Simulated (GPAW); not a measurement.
Crystal: SrFeO3.

```
Sr Fe O
1.0
     3.82881    0.00000    0.00000
     0.00000    3.82881    0.00000
     0.00000    0.00000    3.82881
Sr Fe O
1 1 3
Direct
  0.00000 0.00000 0.00000
  0.50000 0.50000 0.50000
  0.50000 0.50000 0.00000
  0.50000 0.00000 0.50000
  0.00000 0.50000 0.50000
```

The cell is a database's computed one.

* Program: GPAW 26.7.0
* Task: relaxation of cell and atoms
* Functional: PBEsol
* Potentials or basis: PAW data sets generated in the run's folder for this functional
* Cutoff: 800 eV
* Basis: pw
* k mesh: 5 × 5 × 5
* Occupations: fermi-dirac, width 0.05 eV
* Spin: collinear spin, ferromagnetic start
* Starting moments: [0.0, 3.0, 0.0, 0.0, 0.0] μB

At the start: pressure -4.7 GPa; volume 11.23 Å³/atom.

Question: How do energy, volume and symmetry change on relaxing?

Answer: Over 3 steps the energy falls by 4.2 meV/atom and the volume is 10.90 Å³/atom (-2.9 %); space group Pm-3m (No. 221, to 0.05 Å); moment 3.09 μB per cell.

Step by step:
```csv
step,energy change (eV),largest force (eV/Å),pressure (GPa),volume (Å³)
1,0.0000,0.0000,-4.75,56.13
2,-0.0041,0.0000,-4.30,55.97
3,-0.0212,0.0000,0.29,54.50
```

Final structure:
```
CELL_PARAMETERS angstrom
3.79146 0.00000 0.00000
0.00000 3.79146 0.00000
0.00000 0.00000 3.79146
ATOMIC_POSITIONS crystal
Sr 0.00000 0.00000 0.00000
Fe 0.50000 0.50000 0.50000
O 0.50000 0.50000 0.00000
O 0.50000 0.00000 0.50000
O 0.00000 0.50000 0.50000
```

Caveat: each step starts from the last one's moments, so a moment once lost doesn't come back; the real-space grid changes only in steps as the cell moves; a cell with one magnetic atom can't hold antiferromagnetic order, which such compounds often take.

Time and hardware: the PBEsol cell relaxation behind this (5 atoms in its input) took 95 s of wall time on one thread of Arm Neoverse V2. The host was shared with other jobs, which can slow a run.
